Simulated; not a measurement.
## LaMg under changes of volume

One of the cells (31.167 Å³/atom); the others are scaled copies at fixed shape and fractional positions:

```xyz
2
Lattice="3.9650 0.0000 0.0000 0.0000 3.9650 0.0000 0.0000 0.0000 3.9650" Properties=species:S:1:pos:R:3 pbc="T T T"
La    1.9825    1.9825    1.9825
Mg    0.0000    0.0000    0.0000
```

```yaml
Program: an electronic-structure code
Functional: PBE
Potentials_or_basis: all-electron LAPW, scalar-relativistic
Cutoff: 129 eV (chosen from the basis error)
Basis_error_allowed: 0.0005 eV/atom
k_mesh: 7 × 7 × 7
Occupations: fermi-dirac, width 0.05 eV
Spin: no spin polarisation
```

```tsv
volume (Å³/atom)	energy over the lowest point (meV/atom)	pressure (GPa)
29.297	16.23	2.7
29.921	?	?
30.544	2.34	1.0
31.167	0.00	0.3
31.791	0.39	-0.4
32.414	3.26	-1.0
33.037	8.41	-1.6
```

Task: What does the run at 29.921 Å³/atom give?

Result: Energy over the lowest point 7.66 meV/atom; pressure 1.8 GPa.

Worked out: A Birch-Murnaghan fit of order 3 (a polynomial in V^(-2/3)) to the other rows has its minimum at 31.39 Å³/atom with B0 = V·E''(V) = 34 GPa and B' = 3.5. It gives 7.65 meV/atom at 29.921 Å³/atom, against the run's 7.66, and -dE/dV = 1.8 GPa, against 1.8.

Energies are extrapolated to zero smearing.

Time and hardware: 7 timed runs behind this (PBE single point; inputs of 2 atoms) took 3 to 4.1 s of wall time each (median 3.4 s), on 2 threads of AMD EPYC 7R43 (Zen 3). Launch command: `dft run input.yaml --threads 2 --pin off --max-ram 6144MiB --backend cpu --events-out ev --progress --plain --runs-dir out`. The hosts were shared with other jobs. The program was a development build.
